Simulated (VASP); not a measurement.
A run of VASP 6.6.1:

Contents of INCAR:

```
SYSTEM = SrNbO3
  PREC = Accurate
  ENCUT = 600
  EDIFF = 1E-6
  ISMEAR = -1
  SIGMA = 0.05
  LREAL = .False.
  LASPH = .True.
  NELM = 100
  ALGO = Fast
  ISIF = 3
  LWAVE = .False.
  LCHARG = .False.
  IBRION = 2
  NSW = 40
  EDIFFG = -0.005
  KPAR = 2
```

Contents of KPOINTS:

```
regular mesh
0
Gamma
  6 6 6
  0 0 0
```

Contents of POSCAR:

```
SrNbO3
1.0
    4.0696897567      0.0000000000      0.0000000000
    0.0000000000      4.0696897567      0.0000000000
    0.0000000000      0.0000000000      4.0696897567
Nb Sr O
1 1 3
Direct
    0.0000000000      0.0000000000      0.0000000000
    0.5000000000      0.5000000000      0.5000000000
    0.5000000000      0.0000000000      0.0000000000
    0.0000000000      0.0000000000      0.5000000000
    0.0000000000      0.5000000000      0.0000000000
```

Potentials or basis: VASP PAW LDA potentials, release 64 (Nb_sv, Sr_sv, O).

The run is started by

```console
$ cat potpaw_LDA.64/Nb_sv/POTCAR potpaw_LDA.64/Sr_sv/POTCAR potpaw_LDA.64/O/POTCAR > POTCAR
$ mpirun -np 2 vasp_std > vasp.out
```

Hardware: 2 MPI ranks on AMD EPYC 7R43 64-Core Processor (Zen 3) (shared host).

Question: Estimate the wall time of this run.

Answer: Run time: 4.9 min on 2 MPI ranks on AMD EPYC 7R43 64-Core Processor (Zen 3) (shared host), peak memory 0.18 GiB a rank. Counts: scf iterations 177, k points 20, ion steps 4.
